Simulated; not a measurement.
A relaxation computed with an electronic-structure code, from input to last step.

```yaml
crystal:
  lattice:
    - [2.0081504026, 1.1594061755, 7.736763898]
    - [-2.0081504026, 1.1594061755, 7.736763898]
    - [0.0, -2.318812351, 7.736763898]
  atoms:
    - { symbol: Sr, position: [0.2231648544, 0.2231648544, 0.2231648544] }
    - { symbol: Sr, position: [0.7768351456, 0.7768351456, 0.7768351456] }
    - { symbol: I, position: [0.0, 0.0, 0.0] }
    - { symbol: "N", position: [0.5, 0.5, 0.5] }
basis:
  ecutwfc: 500
kpoints:
  mp_grid: { grid: [9, 9, 9] }
hamiltonian:
  xc: r2scan
scf:
  occupations: { method: gaussian, width: 0.02 }
output:
  forces: true
  stress: true
  eigenvalues: true
relax:
  adjacent_minimum: "off"
  f_tol: 0.005
  max_steps: 80
  cell: { stress_tol: 0.05 }
```

```bash
dft run input.yaml --threads 1 --pin off --max-ram 2560MiB --backend cpu --events-out ev --progress --plain --runs-dir out
```

The calculation used DFT r2SCAN, scalar-relativistic, plane waves, PAW.

Of 4 frames 3 are shown, positions in Å and forces in eV/Å; the SCF threshold varies from step to step. Steps run on the plane waves of an earlier cell, with a Pulay correction in the pressure. The basis is chosen afresh for the last frame, the zero of the energies, and at times for earlier ones too; energy and pressure step there, also at an unchanged geometry. The mark taken_back stands on steps that the optimiser undid.

```xyz
4
Lattice="2.0082 1.1594 7.7368 -2.0082 1.1594 7.7368 0.0000 -2.3188 7.7368" Properties=species:S:1:pos:R:3:forces:R:3 pbc="T T T" step=1 free_energy_over_end_meV_per_atom=0.02 pressure_GPa=0.05
Sr    0.0000    0.0000    5.1797    0.0000    0.0000    0.0085
Sr    0.0000    0.0000   18.0306    0.0000    0.0000   -0.0085
I     0.0000    0.0000    0.0000    0.0000    0.0000    0.0000
N     0.0000    0.0000   11.6051    0.0000    0.0000    0.0000
4
Lattice="2.0070 1.1587 7.7610 -2.0070 1.1587 7.7610 0.0000 -2.3175 7.7610" Properties=species:S:1:pos:R:3:forces:R:3 pbc="T T T" step=2 free_energy_over_end_meV_per_atom=0.18 pressure_GPa=-0.11 taken_back
Sr    0.0000    0.0000    5.2028    0.0000    0.0000   -0.0870
Sr    0.0000    0.0000   18.0803    0.0000    0.0000    0.0870
I     0.0000    0.0000    0.0000    0.0000    0.0000    0.0000
N     0.0000    0.0000   11.6415    0.0000    0.0000    0.0000
4
Lattice="2.0078 1.1592 7.7466 -2.0078 1.1592 7.7466 0.0000 -2.3184 7.7466" Properties=species:S:1:pos:R:3:forces:R:3 pbc="T T T" step=4 free_energy_over_end_meV_per_atom=0.00 pressure_GPa=0.00
Sr    0.0000    0.0000    5.1868    0.0000    0.0000   -0.0040
Sr    0.0000    0.0000   18.0529    0.0000    0.0000    0.0040
I     0.0000    0.0000    0.0000    0.0000    0.0000    0.0000
N     0.0000    0.0000   11.6199    0.0000    0.0000    0.0000
```

It took 2.4 min on 1 thread of Intel(R) Xeon(R) Platinum 8259CL CPU @ 2.50GHz (Skylake/Cascade Lake), on a shared host, peak memory 0.89 GiB.